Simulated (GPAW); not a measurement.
# CuF2 (P4/mmm) in GPAW: single point with LDA

Aim: the single point of CuF2 with LDA.

Program: GPAW 26.7.0. These are calculated values, not measurements. Logs are shortened: lines on timing, memory, paths and dates and some standing lists are left out, and cuts for length are marked. The log counts tension as positive stress, the text compression.

## 1. The crystal as given

It takes space group P4/mmm (No. 123, tetragonal). The conventional cell has a = 3.747 Å, b = 3.747 Å, c = 3.607 Å, α = 90.00°, β = 90.00°, γ = 90.00°. Cu (site symmetry 4/mmm) is surrounded by 4 F at 1.87 Å. Around F (site symmetry mmm) lie 2 Cu at 1.87 Å.

The cell comes from a database or a generator and needn't be the stable form of this composition.

## 2. Single point, LDA

run.py reads:

```python
from ase import Atoms
from ase.dft.bandgap import bandgap
from ase.io import write
from ase.units import GPa
from gpaw import GPAW, PW

atoms = Atoms(['Cu', 'F', 'F'],
              cell=[[3.747011, 0.0, 0.0],
                    [0.0, 3.747011, 0.0],
                    [0.0, 0.0, 3.607305]],
              scaled_positions=[[0.0, 0.0, 0.0],
                                [0.0, 0.5, 0.0],
                                [0.5, 0.0, 0.0]],
              pbc=True)

calc = GPAW(mode=PW(600),
            xc='LDA',
            kpts={'size': (6, 6, 6), 'gamma': True},
            occupations={'name': 'fermi-dirac', 'width': 0.05},
            nbands=25,
            maxiter=120,
            txt='gpaw.txt')
atoms.calc = calc
energy = atoms.get_potential_energy()
forces = atoms.get_forces()
stress = atoms.get_stress()
calc.write('gs.gpw')
write('result.traj', atoms)
print(f'Energy: {energy:.6f} eV')
print('Forces (eV/A):')
print(forces.round(4))
print('Stress (GPa):', (stress / GPa).round(3))
print('Fermi level:', round(calc.get_fermi_level(), 4), 'eV')
print(f'Gap: {bandgap(calc)[0]:.4f} eV, direct: {bandgap(calc, direct=True)[0]:.4f} eV')
```

Potentials or basis: the program's PAW data sets (release 1.2.1) made for this functional, pw.

Launch:

```console
$ OMP_NUM_THREADS=1 python run.py
```

gpaw.txt:

```text
__  _  _
 | _ |_)|_||  |
 |__||  | ||/\| - 26.7.0

Input parameters:
  mode=PW(ecut=600.0),
  kpts=MonkhorstPack(size=(6, 6, 6), gamma=True),
  maxiter=120,
  nbands=25,
  occupations=Occupations(name='fermi-dirac', width=0.05),
  xc=XC(name='LDA')

Diagonalizing LCAO Hamiltonian
Converting LCAO to pw mode
   .--------.
  /|        |
 * |        |
 | |        |
 | .--------.
 |/        /
 Cu--F----*

Atoms  # Å, Bohr magnetons
|   | symbol |        x |        y |        z |    initial magnetic moments |
|---|--------|----------|----------|----------|-----------------------------|
| 0 |     Cu | 0.000000 | 0.000000 | 0.000000 | ( 0.0000,  0.0000,  0.0000) |
| 1 |      F | 0.000000 | 1.873506 | 0.000000 | ( 0.0000,  0.0000,  0.0000) |
| 2 |      F | 1.873506 | 0.000000 | 0.000000 | ( 0.0000,  0.0000,  0.0000) |

Unit cell  # Å
| periodic |        x |        y |        z |  lengths |    angles |
|----------|----------|----------|----------|----------|-----------|
|      yes | 3.747011 | 0.000000 | 0.000000 | 3.747011 | 90.000000 |
|      yes | 0.000000 | 3.747011 | 0.000000 | 3.747011 | 90.000000 |
|      yes | 0.000000 | 0.000000 | 3.607305 | 3.607305 | 90.000000 |

Number of symmetries: 16
Symmetry operations  # r_c * U_cc + t_c -> r_c
|    | kind |            matrix            |
|----|------|------------------------------|
|  0 |  E   |  1, 0, 0,  0, 1, 0,  0, 0, 1 |
|  1 |  σ   |  1, 0, 0,  0, 1, 0,  0, 0,-1 |
|  2 |  σ   |  1, 0, 0,  0,-1, 0,  0, 0, 1 |
|  3 |  C2  |  1, 0, 0,  0,-1, 0,  0, 0,-1 |
|  4 |  σ   |  0, 1, 0,  1, 0, 0,  0, 0, 1 |
|  5 |  C2  |  0, 1, 0,  1, 0, 0,  0, 0,-1 |
|  6 |  C4  |  0, 1, 0, -1, 0, 0,  0, 0, 1 |
|  7 |  S4  |  0, 1, 0, -1, 0, 0,  0, 0,-1 |
|  8 |  C4  |  0,-1, 0,  1, 0, 0,  0, 0, 1 |
|  9 |  S4  |  0,-1, 0,  1, 0, 0,  0, 0,-1 |
| 10 |  σ   |  0,-1, 0, -1, 0, 0,  0, 0, 1 |
| 11 |  C2  |  0,-1, 0, -1, 0, 0,  0, 0,-1 |
| 12 |  σ   | -1, 0, 0,  0, 1, 0,  0, 0, 1 |
| 13 |  C2  | -1, 0, 0,  0, 1, 0,  0, 0,-1 |
| 14 |  C2  | -1, 0, 0,  0,-1, 0,  0, 0, 1 |
| 15 |  i   | -1, 0, 0,  0,-1, 0,  0, 0,-1 |

BZ-sampling:
  Number of BZ points: 216
  Number of IBZ points: 40

  Monkhorst-Pack size: [6, 6, 6]
  Monkhorst-Pack shift: [0.08333333333333333, 0.08333333333333333, 0.08333333333333333]

K-points  # in reciprocal-cell coordinates
|     |                                coordinates |     weight |
|-----|--------------------------------------------|------------|
|   0 | (  0.00000000,   0.00000000,   0.00000000) | 0.00462963 |
|   1 | (  0.00000000,   0.00000000,   0.16666667) | 0.00925926 |
|   2 | (  0.00000000,   0.00000000,   0.33333333) | 0.00925926 |
|   3 | (  0.00000000,   0.00000000,   0.50000000) | 0.00462963 |
|   4 | (  0.16666667,   0.00000000,   0.00000000) | 0.01851852 |
|   5 | (  0.16666667,   0.00000000,   0.16666667) | 0.03703704 |
|   6 | (  0.16666667,   0.00000000,   0.33333333) | 0.03703704 |
|   7 | (  0.16666667,   0.00000000,   0.50000000) | 0.01851852 |
|   8 | (  0.16666667,   0.16666667,   0.00000000) | 0.01851852 |
|   9 | (  0.16666667,   0.16666667,   0.16666667) | 0.03703704 |
| ... |                                            |            |
|  39 | (  0.50000000,   0.50000000,   0.50000000) | 0.00462963 |

Plane wave coefficients: 1715
Cutoff: 600.0 eV

Spin-components: 1 (collinear spins)
Bands:           25
Projectors:      16
Spin-degeneracy: 2
Datatype:        complex128

Parallelization:
  kpt:    1
  domain: 1
  band:   1

Density:
  Valence electrons: 25.0
  Components: 1
  Grid points: [24 24 21]
  Charge: 0.0  # |e|

Potential:
  Grid points: [24 24 21]

species:
  Cu:
    name:    Copper
    Z:       29.0
    valence: 11
    core:    18
    charge:  0.0  # [|e|]
    compensation charges:
      type: gauss
      rc: 0.33  # [Å]
      lmax: 2
    cutoffs:
      filter: 2.06  # [Å]
      core: 2.43  # [Å]
    projectors
    | kind |    occ | energy [eV] | rcut [Å] |
    |------|--------|-------------|----------|
    |   4s |  1.000 |      -4.857 |    1.164 |
    |   4p |  0.000 |      -0.783 |    1.164 |
    |   3d | 10.000 |      -5.324 |    1.058 |
    |    s |        |      22.354 |    1.164 |
    |    p |        |      26.429 |    1.164 |
    |    d |        |      21.887 |    1.058 |

    Using partial waves for Cu as LCAO basis

  F:
    name:    Fluorine
    Z:       9.0
    valence: 7
    core:    2
    charge:  0.0  # [|e|]
    compensation charges:
      type: gauss
      rc: 0.20  # [Å]
      lmax: 2
    cutoffs:
      filter: 1.14  # [Å]
      core: 0.74  # [Å]
    projectors
    | kind |    occ | energy [eV] | rcut [Å] |
    |------|--------|-------------|----------|
    |   2s |  2.000 |     -29.647 |    0.635 |
    |   2p |  5.000 |     -11.293 |    0.635 |
    |    s |        |      -2.435 |    0.635 |
    |    p |        |      15.918 |    0.635 |
    |    d |        |       0.000 |    0.635 |

    Using partial waves for F as LCAO basis

Reference energy: -50349.014632  # eV

eigensolver:
  PPCG
  Converge bands: occupied
  niter=2

density mixing:
  MSR1-Mixer
  Pratt-step length: 0.05
  Maximum mixing coefficient: 0.75
  Old densities: 10
  SVD Regularization: 0.005
  Good broyden scale: 1.0
  Trust region scale: 1.0
  Backstep threshold: 4.0
  History deletion threshold: 6.0
  Fourier metric: weight=20.0, sigma=0.015

occupation numbers:
  Fermi-Dirac:
    width: 0.0500  # eV

poisson solver:
  ecut: 4800.0  # eV

xc functional:
  name: None

convergence criteria:
- Maximum [total energy] change in last 3 cyles: 0.0005 eV / valence electron
- Maximum integral of absolute [dens]ity change: 0.0001 electrons / valence electron
- Maximum integral of absolute [eigenst]ate change: 4e-08 eV^2 / valence electron
maximum number of iterations: 120

SCF iterations
|iter     | |      energy | eigst |  dens |
|---------|-|-------------|-------|-------|
|iter:   1| |  -16.384834 | -0.39 |       |
|iter:   2| |  -15.230086 | -1.73 | -1.03 |
|iter:   3| |  -13.106054 | -0.89 | -1.10 |
|iter:   4| |  -12.993176 | -2.65 | -1.50 |
|iter:   5| |  -12.944104 | -2.72 | -1.73 |
|iter:   6| |  -12.943864 | -4.40 | -2.74 |
|iter:   7| |  -12.943803c| -5.30 | -3.03 |
|iter:   8| |  -12.943789c| -6.02 | -3.54 |
|iter:   9| |  -12.943789c| -7.61c| -4.36c|

Converged in 9 steps
Energy contributions relative to reference atoms: (reference = -50349.014632)

Energy contributions:
  Kinetic:          -0.128227
  Coulomb:          -3.319890
  Zero:              0.434924
  External:          0.000000
  Xc:               -9.923196
  Entropy:          -0.014801
  Spinorbit:         0.000000
  ----------------------------
  Free energy:     -12.951190
  Extrapolated:    -12.943789

dipole moment: (-19.316988, -19.316988, -29.349322)  # |e|*Ang

Fermi level: -1.355
Eigenvalues  # (at kpt = [0.000, 0.000, 0.000])
| band index |      eig [eV] | occ [0-2] |
|------------|---------------|-----------|
|          0 |       -23.444 |     2.000 |
|        ... |               |           |
|          5 |        -3.718 |     2.000 |
|          6 |        -3.637 |     2.000 |
|          7 |        -3.637 |     2.000 |
|          8 |        -3.373 |     2.000 |
|          9 |        -3.055 |     2.000 |
|         10 |        -2.959 |     2.000 |
|         11 |        -2.956 |     2.000 |
|         12 |        -2.956 |     2.000 |
|         13 |         1.714 |     0.000 |
|         14 |         9.201 |     0.000 |
|         15 |        11.622 |     0.000 |
|         16 |        12.622 |     0.000 |
|         17 |        12.622 |     0.000 |
|         18 |        13.205 |     0.000 |
|         19 |        14.939 |     0.000 |
|         20 |        18.315 |     0.000 |
|        ... |               |           |
|         24 |        21.691 |     0.000 |

No gap
No difference between direct/indirect transitions

Forces  # eV/Ang
|       x |       y |       z |
|---------|---------|---------|
| 0.00000 | 0.00000 | 0.00000 |  # Cu   0
| 0.00000 | 0.00000 | 0.00000 |  # F    1
| 0.00000 | 0.00000 | 0.00000 |  # F    2

Stress tensor  # eV/Ang^3
|        x |        y |        z |
|----------|----------|----------|
| 0.050843 | 0.000000 | 0.000000 |
| 0.000000 | 0.050843 | 0.000000 |
| 0.000000 | 0.000000 | 0.007825 |

# Writing to gs.gpw (mode='')
```

Run time: 26 s. Hardware: 1 thread of Arm Neoverse V2, shared host; peak memory 0.18 GiB.

Results:

```yaml
Free_energy: -12.9512 eV
Pressure: -5.8 GPa
Band_gap_on_the_k_mesh: none (metal or under the smearing width)
```

Caveat: with these Cu and Au data sets, volumes or pressures lay over 1.5 % or 2 GPa off other programs in two to four cells of ten; the cutoff is short for stress and forces, so pressures can be off by a GPa or more; an odd number of electrons without spin polarisation forces a metal; a magnetic or distorted state may lie lower; the run has no spin polarisation; semilocal functionals often make such compounds metallic where correlation or magnetic order opens a gap, which also shifts bond lengths. With open d or f shells a metallic result of LDA can be an artefact of self-interaction; +U or a hybrid may open a gap.
